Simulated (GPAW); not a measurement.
Input of a GPAW 26.7.0 run:

run.py

```python
from ase import Atoms
from ase.filters import FrechetCellFilter
from ase.io import write
from ase.optimize import FIRE
from gpaw import GPAW, PW

atoms = Atoms(['Ni', 'Ti'],
              cell=[[2.98806613, 0.0, 0.0],
                    [0.0, 2.98806613, 0.0],
                    [0.0, 0.0, 2.98806613]],
              scaled_positions=[[0.0, 0.0, 0.0],
                                [0.5, 0.5, 0.5]],
              pbc=True)
atoms.set_initial_magnetic_moments([1.0, 1.0])

calc = GPAW(mode=PW(600),
            xc='LDA',
            kpts={'size': (9, 9, 9), 'gamma': True},
            occupations={'name': 'methfessel-paxton', 'width': 0.2, 'order': 1},
            setups={'Ni': ':d,2.0', 'Ti': ':d,6.0'},
            nbands=27,
            convergence={'density': 1e-05, 'forces': 0.0001},
            maxiter=150,
            txt='gpaw.txt')
atoms.calc = calc
opt = FIRE(FrechetCellFilter(atoms), trajectory='relax.traj', logfile='-')
done = opt.run(fmax=0.01, steps=60)
calc.write('gs.gpw')
write('result.traj', atoms)
print('Converged:', done)
print('Cell:', atoms.cell.cellpar().round(4))
print('Volume:', round(atoms.get_volume(), 4))
print(atoms.get_scaled_positions().round(5))
```

Potentials or basis: the program's PAW data sets (release 1.2.1) made for this functional, pw.

The run is started by

```sh
$ OMP_NUM_THREADS=1 python run.py
```

Q: What does it give for the band gap on the k mesh?

A: None (metal or under the smearing width).

Q: Estimate the relaxed cell.

A: a = 2.995 Å, b = 2.995 Å, c = 2.995 Å, α = 90.00°, β = 90.00°, γ = 90.00°.

Final structure:
```cif
data_structure
_symmetry_space_group_name_H-M 'P 1'
_symmetry_Int_Tables_number 1
_cell_length_a 2.9950
_cell_length_b 2.9950
_cell_length_c 2.9950
_cell_angle_alpha 90.000
_cell_angle_beta 90.000
_cell_angle_gamma 90.000
_cell_volume 26.86
loop_
_atom_site_label
_atom_site_type_symbol
_atom_site_fract_x
_atom_site_fract_y
_atom_site_fract_z
_atom_site_occupancy
Ni1 Ni 0.00000 0.00000 0.00000 1
Ti1 Ti 0.50000 0.50000 0.50000 1
```

Caveat: each step starts from the last one's moments, so a moment once lost doesn't come back; the real-space grid changes only in steps as the cell moves; this smearing can pin the Fermi level at a band edge; the U is typed as a test and isn't derived for this compound. The state reached can hang on the start; a lower one may exist.

The LDA+U cell relaxation behind this (2 atoms in its input) took 6.4 min of wall time on one thread of Arm Neoverse V1. The host was shared with other jobs, which can slow a run.
